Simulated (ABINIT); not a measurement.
# TaSeS (P3m1) in ABINIT: further runs

The runs below take TaSeS through single point, with PBEsol.

Program: ABINIT 10.8.3 (patched build). These are calculated values, not measurements. Logs are shortened: lines on timing, memory, paths and dates and some standing lists are left out, and cuts for length are marked. The log counts tension as positive stress, the text compression.

### 1 The structure

Symmetry: P3m1, No. 156, trigonal system. The conventional cell has a = 3.433 Å, b = 3.433 Å, c = 6.400 Å, α = 90.00°, β = 90.00°, γ = 120.00°. Ta (site symmetry 3m) has 3 S at 2.49 Å and 3 Se at 2.62 Å as nearest neighbours. Se (site symmetry 3m) is surrounded by 3 Ta at 2.62 Å. S (site symmetry 3m) has 3 Ta at 2.49 Å as nearest neighbours.

The cell comes from a database or a generator and needn't be the stable form of this composition.

### 2 Single point, PBEsol

File run.abi:

```
# Pseudopotentials
pp_dirpath "./"
pseudos "Ta.upf, Se.upf, S.upf"

# Structure
acell 3*1.0 Angstrom
rprim
     3.4333277683     0.0000000000     0.0000000000
    -1.7166638842     2.9733490669     0.0000000000
     0.0000000000     0.0000000000     6.3999500000
ntypat 3
znucl 73 34 16
natom 3
typat 1 2 3
xcart
     0.0000000000     0.0000000000     0.0678202702
     1.7166638843     0.9911163555     4.7609740046
    -0.0000000002     1.9822327114     1.5711557252 Angstrom

# Plane-wave basis
ecut 1170.089609 eV

# k points
kptopt 1
ngkpt 7 7 3
nshiftk 1
shiftk 0.0 0.0 0.0

# Exchange and correlation
ixc -116133

# Bands and occupations
nband 22
occopt 3
tsmear 0.00183747

# SCF cycle
nstep 100
tolvrs 1.0e-10

# Output
iomode 3
prtwf 0
prteig 0
prtebands 0
enunit 1
prtden 1
prtvha 1
prtvclmb 1
prtpot 1
prtelf 1
```

Potentials or basis: PseudoDojo NC SR PBEsol v0.4.1 standard.

The run is started by

```console
abinit run.abi > log 2>&1
```

run.abo:

```text
.Version 10.8.3 of ABINIT
 Symmetries : space group P3 m 1 (#156); Bravais hP (primitive hexag.)
================================================================================
 Values of the parameters that define the memory need of the present run
     intxc =       0    ionmov =       0      iscf =       7    lmnmax =       8
     lnmax =       8     mgfft =      72  mpssoang =       4    mqgrid =    3571
     natom =       3  nloc_mem =       1    nspden =       1   nspinor =       1
    nsppol =       1      nsym =       6    n1xccc =    2501    ntypat =       3
    occopt =       3   xclevel =       2
       mpw =        5976          nfft =      115200          nkpt =          20
================================================================================
================================================================================

--------------------------------------------------------------------------------
------------- Echo of variables that govern the present computation ------------
--------------------------------------------------------------------------------
 -outvars: echo values of preprocessed input variables --------
            acell      1.8897261259E+00  1.8897261259E+00  1.8897261259E+00 Bohr
              amu      1.80947900E+02  7.89600000E+01  3.20660000E+01
             ecut      4.30000000E+01 Hartree
           enunit           1
              ixc     -116133
         kptrlatt        7    0    0      0    7    0      0    0    3
          kptrlen      3.62824582E+01
            natom           3
            nband          22
            ngfft          40      40      72
             nkpt          20
            nstep         100
             nsym           6
           ntypat           3
           occopt           3
        prtebands           0
           prteig           0
           prtelf           1
           prtpot           1
         prtvclmb           1
           prtvha           1
            prtwf           0
            rprim      3.4333277683E+00  0.0000000000E+00  0.0000000000E+00
                      -1.7166638842E+00  2.9733490669E+00  0.0000000000E+00
                       0.0000000000E+00  0.0000000000E+00  6.3999500000E+00
          spgroup         156
           tolvrs      1.00000000E-10
           tsmear      1.83747000E-03 Hartree
            typat      1  2  3
           xangst      0.0000000000E+00  0.0000000000E+00  6.7820270200E-02
                       1.7166638841E+00  9.9111635563E-01  4.7609740046E+00
                      -3.3333279846E-11  1.9822327113E+00  1.5711557252E+00
            xcart      0.0000000000E+00  0.0000000000E+00  1.2816173646E-01
                       3.2440245912E+00  1.8729384711E+00  8.9969369613E+00
                      -6.2990769786E-11  3.7458769421E+00  2.9690540218E+00
             xred      0.0000000000E+00  0.0000000000E+00  1.0597000008E-02
                       6.6666666667E-01  3.3333333333E-01  7.4390800000E-01
                       3.3333333333E-01  6.6666666667E-01  2.4549499999E-01
[... 126 lines left out ...]

 Mean square residual over all n,k,spin=   78.580E-08; max=  27.022E-05
 reduced coordinates (array xred) for    3 atoms
       0.000000000000      0.000000000000      0.010597000008
       0.666666666667      0.333333333333      0.743908000000
       0.333333333333      0.666666666667      0.245494999992
 rms dE/dt=  4.2035E-02; max dE/dt=  8.6428E-02; dE/dt below (all hartree)
    1       0.000000000000      0.000000000000      0.005240718329
    2      -0.000000000000      0.000000000000     -0.091679530671
    3      -0.000000000000      0.000000000000      0.086427680682

 cartesian coordinates (angstrom) at end:
    1      0.00000000000000     0.00000000000000     0.06782027020000
    2      1.71666388413333     0.99111635563333     4.76097400460000
    3     -0.00000000003333     1.98223271126667     1.57115572520000

 cartesian forces (hartree/bohr) at end:
    1     -0.00000000000000     0.00000000000000    -0.00043363342631
    2      0.00000000000000    -0.00000000000000     0.00758017715205
    3      0.00000000000000    -0.00000000000000    -0.00714654372574
 frms,max,avg= 3.4756328E-03 7.5801772E-03   0.000E+00  0.000E+00  3.068E-07 h/b

 cartesian forces (eV/Angstrom) at end:
    1     -0.00000000000000     0.00000000000000    -0.02229832732299
    2      0.00000000000000    -0.00000000000000     0.38978838125947
    3      0.00000000000000    -0.00000000000000    -0.36749005393648
 frms,max,avg= 1.7872422E-01 3.8978838E-01   0.000E+00  0.000E+00  1.578E-05 e/A
 length scales=  1.889726125908  1.889726125908  1.889726125908 bohr
              =  1.000000000000  1.000000000000  1.000000000000 angstroms
 Fermi (or HOMO) energy (eV) =   6.70099   Average Vxc (eV)= -10.70875
 Eigenvalues (   eV  ) for nkpt=  20  k points:
 kpt#   1, nband= 22, wtk=  0.00680, kpt=  0.0000  0.0000  0.0000 (reduced coord)
 -62.18094  -41.16979  -41.16979  -41.15757  -41.15757  -41.15011  -28.58239  -28.57992
 -28.57992   -8.01237   -6.50577    0.13841    3.18016    3.18016    5.15923    6.44396
   6.44396    6.66730    6.85390    6.85390   10.45751   10.47047
 prteigrs : prtvol=0 or 1, do not print more k-points.

--- !EnergyTerms
iteration_state     : {dtset: 1, }
comment             : Components of total free energy in Hartree
kinetic             :  9.92488275606584E+01
hartree             :  6.00561108139014E+01
xc                  : -4.17967878289612E+01
Ewald energy        : -1.04851057385945E+02
psp_core            :  4.73167776292225E+00
local_psp           : -1.68234385848939E+02
non_local_psp       : -4.64643396445438E+01
internal            : -1.97309954570907E+02
'-kT*entropy'       : -6.00490190484135E-04
total_energy        : -1.97310555061097E+02
total_energy_eV     : -5.36909372417641E+03
band_energy         : -2.54528999829863E+01
...

 Cartesian components of stress tensor (hartree/bohr^3)
  sigma(1 1)=  1.53485952E-04  sigma(3 2)=  0.00000000E+00
  sigma(2 2)=  1.53485952E-04  sigma(3 1)=  0.00000000E+00
  sigma(3 3)=  1.48340072E-04  sigma(2 1)=  1.83050605E-13

-Cartesian components of stress tensor (GPa)         [Pressure= -4.4652E+00 GPa]
- sigma(1 1)=  4.51571261E+00  sigma(3 2)=  0.00000000E+00
- sigma(2 2)=  4.51571261E+00  sigma(3 1)=  0.00000000E+00
- sigma(3 3)=  4.36431559E+00  sigma(2 1)=  5.38553474E-09

== END DATASET(S) ==============================================================
================================================================================

 -outvars: echo values of variables after computation  --------
            acell      1.8897261259E+00  1.8897261259E+00  1.8897261259E+00 Bohr
           etotal     -1.9731055506E+02
            fcart     -9.6837102760E-29  1.6772678203E-28 -4.3363342631E-04
                       6.9169359114E-29 -1.1980484431E-28  7.5801771520E-03
                       2.7667743646E-29 -4.7921937724E-29 -7.1465437257E-03
            rprim      3.4333277683E+00  0.0000000000E+00  0.0000000000E+00
                      -1.7166638842E+00  2.9733490669E+00  0.0000000000E+00
                       0.0000000000E+00  0.0000000000E+00  6.3999500000E+00
           strten      1.5348595205E-04  1.5348595180E-04  1.4834007195E-04
                       0.0000000000E+00  0.0000000000E+00  1.8305060508E-13
           xangst      0.0000000000E+00  0.0000000000E+00  6.7820270200E-02
                       1.7166638841E+00  9.9111635563E-01  4.7609740046E+00
                      -3.3333279846E-11  1.9822327113E+00  1.5711557252E+00
             xred      0.0000000000E+00  0.0000000000E+00  1.0597000008E-02
                       6.6666666667E-01  3.3333333333E-01  7.4390800000E-01
                       3.3333333333E-01  6.6666666667E-01  2.4549499999E-01
 Calculation completed.
```

It took 84 s on 1 thread of Intel Xeon 6975P-C (Granite Rapids), shared host; peak memory 0.12 GiB.

What came out:

| Property | Result |
| --- | --- |
| Free energy | -5369.0937 eV |
| Pressure | -4.5 GPa |
| Largest force | 0.390 eV/Å |
| Band gap on the k mesh | none (metal or under the smearing width) |
| Valence electrons inside the program's atomic spheres | Ta 9.17; Se 13.25; S 3.92 |

Forces on the atoms (eV/Å):
```
Ta   0.000  0.000 -0.022
Se   0.000  0.000  0.390
S    0.000  0.000 -0.367
```

Stress tensor (GPa, compression positive):
```
-4.52  0.00  0.00
 0.00 -4.52  0.00
 0.00  0.00 -4.36
```

Caveat: this functional lacks dispersion, which binds the layers, so the pressure and a relaxed spacing across them are unreliable. The run has no spin-orbit coupling, so splittings on Ta are missing.

### 3 Single point, PBEsol

run.abi: that of step 2 with these lines changed.

```diff
@@ -20,3 +20,3 @@
 # Plane-wave basis
-ecut 1170.089609 eV
+ecut 1795.951492 eV
 
@@ -32,3 +32,3 @@
 # Bands and occupations
-nband 22
+nband 35
 occopt 3
```

Potentials or basis: PseudoDojo NC SR PBEsol v0.4 stringent.

The run is started by

```console
abinit run.abi > log 2>&1
```

It took 9.3 min on 1 thread of Intel Xeon 6975P-C (Granite Rapids), shared host; peak memory 0.24 GiB.

Results (log left out):

```
Free energy                                           : -18322.7394 eV
Pressure                                              : -4.6 GPa
Largest force                                         : 0.407 eV/Å
Band gap on the k mesh                                : none (metal or under the smearing width)
Valence electrons inside the program's atomic spheres : Ta 23.10; Se 21.25; S 3.92
```

Forces on the atoms (eV/Å):
```
Ta   0.000  0.000 -0.037
Se   0.000  0.000  0.407
S    0.000  0.000 -0.370
```

Stress tensor (GPa, compression positive):
```
-4.67  0.00  0.00
 0.00 -4.67  0.00
 0.00  0.00 -4.47
```

Levels at points of the mesh, in eV from the Fermi level:
```tsv
k point	band 26	band 27	band 28	band 29	band 30	band 31
(0.00, 0.00, 0.00)	-1.54	-0.25	-0.25	-0.03	0.15	0.15
```

Caveat: this functional lacks dispersion, which binds the layers, so the pressure and a relaxed spacing across them are unreliable. Spin-orbit coupling is left out, which matters for the levels of Ta.

### 4 Single point, PBEsol

run.abi: that of step 3 with these lines changed.

```diff
@@ -2,3 +2,3 @@
 pp_dirpath "./"
-pseudos "Ta.upf, Se.upf, S.upf"
+pseudos "Ta.GGA_PBE-JTH.xml, Se.GGA_PBE-JTH.xml, S.GGA_PBE-JTH.xml"
 
@@ -20,3 +20,5 @@
 # Plane-wave basis
-ecut 1795.951492 eV
+ecut 544.227725 eV
+pawecutdg 40.0
+pawxcdev 0
 
@@ -32,3 +34,3 @@
 # Bands and occupations
-nband 35
+nband 17
 occopt 3
@@ -38,3 +40,3 @@
 nstep 100
-tolvrs 1.0e-10
+tolvrs 1.0e-9
 
@@ -50,2 +52 @@
 prtpot 1
-prtelf 1
```

Potentials or basis: JTH PAW PBE v2.0.

The run is started by

```console
abinit run.abi > log 2>&1
```

Wall time 27 s (1 thread of Intel Xeon 6975P-C (Granite Rapids), shared host); peak memory 0.14 GiB.

It converged, with:

```
Free energy                                           : -2150.2072 eV
Pressure                                              : -4.5 GPa
Largest force                                         : 0.387 eV/Å
Band gap on the k mesh                                : none (metal or under the smearing width)
Valence electrons inside the program's atomic spheres : Ta 10.48; Se 3.98; S 3.58
```

Forces in eV/Å, atoms in the order of the input:
```
Ta   0.000  0.000 -0.056
Se   0.000  0.000  0.387
S    0.000  0.000 -0.331
```

Stress tensor (GPa, compression positive):
```
-4.54  0.00  0.00
 0.00 -4.54  0.00
 0.00  0.00 -4.37
```

Levels at points of the mesh, in eV from the Fermi level:
| k point | band 10 | band 11 | band 12 | band 13 | band 14 | band 15 |
| --- | --- | --- | --- | --- | --- | --- |
| (0.00, 0.00, 0.00) | -1.54 | -0.25 | -0.25 | -0.04 | 0.15 | 0.15 |

Caveat: the PAW data sets were made with another functional, which shifts forces and pressure a little; this functional lacks dispersion, which binds the layers, so the pressure and a relaxed spacing across them are unreliable. Spin-orbit coupling is left out, which matters for the levels of Ta.

### 5 The runs side by side

| potentials or basis | cutoff (eV) | fine-grid cutoff | gap on the mesh (eV) | pressure (GPa) | largest force (eV/Å) |
| --- | --- | --- | --- | --- | --- |
| PseudoDojo NC SR PBEsol v0.4.1 standard | 1170 | - | none | -4.5 | 0.39 |
| PseudoDojo NC SR PBEsol v0.4 stringent | 1796 | - | none | -4.6 | 0.41 |
| JTH PAW PBE v2.0 | 544 | 1088.46 eV | none | -4.5 | 0.39 |

Alike in all rows: task single point; level PBEsol; no spin polarisation; cell as given; k mesh 7 × 7 × 3; smearing fermi-dirac 0.05 eV.

Caveats: this functional lacks dispersion, which binds the layers, so the pressure and a relaxed spacing across them are unreliable; the PAW data sets were made with another functional, which shifts forces and pressure a little (some runs).

Total energies depend on the potentials used, so only differences within one code and one set of settings carry meaning.
